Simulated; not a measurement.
## AlP: a vibration from a frozen displacement

All numbers below come from DFT PBEsol, scalar-relativistic, plane waves, PAW. The runs took a 420 eV cutoff, a Γ-centred 8×8×8 mesh and Gaussian smearing (0.05 eV). No spin polarisation. Energies are free energies at this smearing, counted from the undisturbed cell; pressure is positive in compression.

The starting cell (as given, not relaxed at this level; it stands at 1.0 GPa):

```
Al P
1.0
     0.00000    2.72550    2.72550
     2.72550    0.00000    2.72550
     2.72550    2.72550    0.00000
Al P
1 1
Cartesian
  0.0000 0.0000 0.0000
  4.0882 4.0882 4.0882
```

Every P atom is moved by x along the Cartesian unit vector (0.000, -0.707, -0.707); the cell and all other atoms stay fixed. The cell's volume is 40.49 Å³; the moved atoms weigh 30.974 u together and the others 26.982 u. Some rows repeat others by symmetry and weren't run.

| x (Å) | ΔE (meV/cell) | total force on the moved atoms along the move (eV/Å) | pressure (GPa) |
| --- | --- | --- | --- |
| -0.2000 | 207.16 | 2.0916 | 2.3924 |
| -0.1750 | 158.24 | 1.8219 | 2.0510 |
| -0.1500 | 116.03 | 1.5555 | 1.7571 |
| -0.1250 | 80.44 | 1.2920 | 1.5099 |
| -0.1000 | 51.41 | 1.0308 | 1.3086 |
| -0.0750 | 28.89 | 0.7715 | 1.1527 |
| -0.0500 | 12.83 | 0.5135 | 1.0418 |
| -0.0250 | 3.21 | 0.2565 | 0.9753 |
| 0.0000 | 0.00 | 0.0000 | 0.9532 |
| 0.0250 | 3.21 | -0.2565 | 0.9753 |
| 0.0500 | 12.83 | -0.5135 | 1.0418 |
| 0.0750 | 28.89 | -0.7715 | 1.1527 |
| 0.1000 | 51.41 | -1.0308 | 1.3086 |
| 0.1250 | 80.44 | -1.2920 | 1.5099 |
| 0.1500 | 116.03 | -1.5555 | 1.7571 |
| 0.1750 | 158.24 | -1.8219 | 2.0510 |
| 0.2000 | 207.16 | -2.0916 | 2.3924 |

Q: What frequency belongs to this motion?

A: The force constant is k = −dF/dx = 10.262 eV/Å², from the parabola through x = -0.0250, 0 and 0.0250. In every cell the moved atoms swing against the rest, so the mass is μ = m₁m₂/(m₁ + m₂) = 14.420 u, and ν̃ = 521.5 cm⁻¹ × √(|k|/μ) = 440 cm⁻¹. To first order in x, and within 1 %, the force on every atom lies along the move and, within each of the two groups, in proportion to the atom's mass, so this is itself a mode at the zone centre of this cell, taken without macroscopic field (the transverse frequency in a polar insulator).

Q: How far does the harmonic law reach?

A: At x = -0.200 Å, kx²/2 = 205.23 meV against the computed 207.16 meV (+0.9 %): the well is still close to harmonic there.

Q: The pressure changes with x². What does that say about the frequency under compression?

A: With E = k(V)x²/2, k ∝ V^(−2γ) and x scaling with the cell as V^(1/3), P − P0 = −∂E/∂V = (2γ − 2/3) ΔE/V. At x = 0.0500 Å, V(P − P0) = 40.49 × 0.08860 / 160.2 eV = 22.39 meV and ΔE = 12.83 meV, so γ = 1/3 + V(P − P0)/(2ΔE) = 1.21. This is the Grüneisen parameter of the motion under uniform scaling of the cell: shrinking the cell evenly by 1 % in volume raises the frequency by about 1.21 %.

The optical mode of AlP at 440 cm⁻¹ is stiff, close to the known transverse optical frequency of the zinc-blende crystal. Moving the two sublattices against each other stretches and compresses the polar-covalent sp³ bonds directly, and both atoms are light. The longitudinal partner must lie higher, since the dipoles of the polar bonds add a macroscopic restoring field.

The even well doesn't show that cubic anharmonicity is absent. A twofold axis of the tetrahedral lattice turns this displacement into its opposite, so odd terms vanish along this line, whereas along a bond the two senses would differ. The slight hardening at large amplitude therefore reflects only the even terms.

The positive Grüneisen parameter of 1.21 fits bonds that stiffen as they shorten, and means that exciting this mode pushes the lattice outwards. The sign of the thermal expansion at low temperature doesn't follow from it, because transverse acoustic modes, which often soften under pressure in tetrahedral semiconductors, dominate there.

Cost: 9 of the runs behind this (PBEsol single point; inputs of 2 atoms) took 0.75 to 4.4 s of wall time each (median 2.8 s), on one thread (processor not recorded). Launch command: `dft run input.yaml --threads 1 --pin off --max-ram 1228MiB --backend cpu --events-out ev --progress --plain --runs-dir out`. The program was a development build.
